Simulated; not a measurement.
TiGeSb:

```
CELL_PARAMETERS angstrom
3.70220 0.00000 0.00000
0.00000 3.70220 0.00000
0.00000 0.00000 8.21370
ATOMIC_POSITIONS crystal
Sb 0.00000 0.50000 0.38444
Sb 0.50000 0.00000 0.61556
Ge 0.50000 0.50000 0.00000
Ge 0.00000 0.00000 0.00000
Ti 0.00000 0.50000 0.75125
Ti 0.50000 0.00000 0.24875
```

```yaml
Program: an electronic-structure code
Task: single point
Functional: PBE
Potentials_or_basis: built-in PAW
Cutoff: "420 eV (not typed: the program's choice for these potentials)"
k_mesh: 7 × 7 × 4
Occupations: fermi-dirac, width 0.05 eV
Spin: no spin polarisation
```

On this cell: pressure 1.9 GPa; largest force 0.104 eV/Å; band gap on the k mesh none (metal or under the smearing width).

The same run follows on a disturbed copy (atoms moved at random, drawn with an rms of 0.05 Å):

```xyz
6
Lattice="3.7022 0.0000 0.0000 0.0000 3.7022 0.0000 0.0000 0.0000 8.2137" Properties=species:S:1:pos:R:3 pbc="T T T"
Sb    0.0173    1.8824    3.1671
Sb    1.8110   -0.0082    5.0449
Ge    1.8533    1.8672    0.0084
Ge    0.0496   -0.0165    0.0049
Ti   -0.0108    1.9113    6.1588
Ti    1.8605    0.0027    2.0503
```

Question: What does the disturbed cell give?

Answer: The energy (extrapolated to zero smearing) moves by +7.2 meV/atom; pressure 2.1 GPa; largest force 0.616 eV/Å; band gap on the k mesh none (metal or under the smearing width).

Forces on the atoms (eV/Å):
```
Sb  -0.120 -0.153 -0.174
Sb   0.251  0.392  0.162
Ge   0.222 -0.139 -0.064
Ge  -0.338  0.272 -0.037
Ti  -0.040 -0.548  0.279
Ti   0.025  0.176 -0.166
```

Stress tensor (GPa, compression positive):
```
 2.20  0.01 -0.08
 0.01  2.19 -0.36
-0.08 -0.36  1.95
```

Of two timed runs behind this (PBE single point; inputs of 6 atoms), the shorter took 1.9 s of wall time and the longer 8.7 s, on 2 threads of AMD EPYC 9R45 (Zen 5). Launch command: `dft run input.yaml --threads 2 --pin off --max-ram 5120MiB --backend cpu --events-out ev --progress --plain --runs-dir out`. The hosts were shared, and the program was a development build.
